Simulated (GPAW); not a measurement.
Runs of GPAW 26.7.0 on CuCl4. The structure is tetragonal, space group I-42m (No. 121). Conventional cell: a = 4.865 Å, b = 4.865 Å, c = 10.469 Å, α = 90.00°, β = 90.00°, γ = 90.00°. Cu (site symmetry -42m) has 4 Cl at 2.19 Å as nearest neighbours. Cl (site symmetry m) is surrounded by 1 Cu at 2.19 Å. The cell comes from a database or a generator and needn't be the stable form of this composition.

```tsv
task	level	potentials or basis	k mesh	band path	band points	mesh quality	pressure (GPa)	largest force (eV/Å)
band structure	r2SCAN	GPAW PAW data sets (gpaw-data 1.2.1), pw	5 × 5 × 5	GXYSGZS1NPY1Z,XP	60	coarse	-2.0	0.28
band structure	PBEsol	PAW data sets generated in the run's folder for this functional, pw	5 × 5 × 5	GXYSGZS1NPY1Z,XP	60	coarse	-2.7	0.26
single point	PBEsol	PAW data sets generated in the run's folder for this functional, pw	8 × 8 × 8	-	-	not flagged	-2.7	0.26
band structure	LDA	the program's PAW data sets (release 1.2.1) made for this functional, pw	5 × 5 × 5	GXYSGZS1NPY1Z,XP	60	coarse	(a)	0.43
```

Alike in all rows: no spin polarisation; cell as given; cutoff (eV) 600; smearing fermi-dirac 0.05 eV.

Problem. Fill in the values left out.

Solution. (a) -5.0.

Caveats: some runs use coarse meshes; with this Cu data set, volumes or pressures lay over 1.5 % or 2 GPa off other programs in two to four cells of ten; an odd number of electrons without spin polarisation forces a metal; a magnetic or distorted state may lie lower; the run has no spin polarisation; the PAW data sets were made with another functional, which shifts forces and pressure a little (some runs).

Not every run made on this cell is shown here.

Wall-clock times with 5 atoms in the input: PBEsol single point, 4.5 min; PBEsol band structure, 4.6 min; LDA band structure, 4.7 min; r2SCAN band structure, 11 min. They ran on one thread of Arm Neoverse V1 or Arm Neoverse V2. This isn't a like-for-like benchmark. The hosts were shared with other jobs.
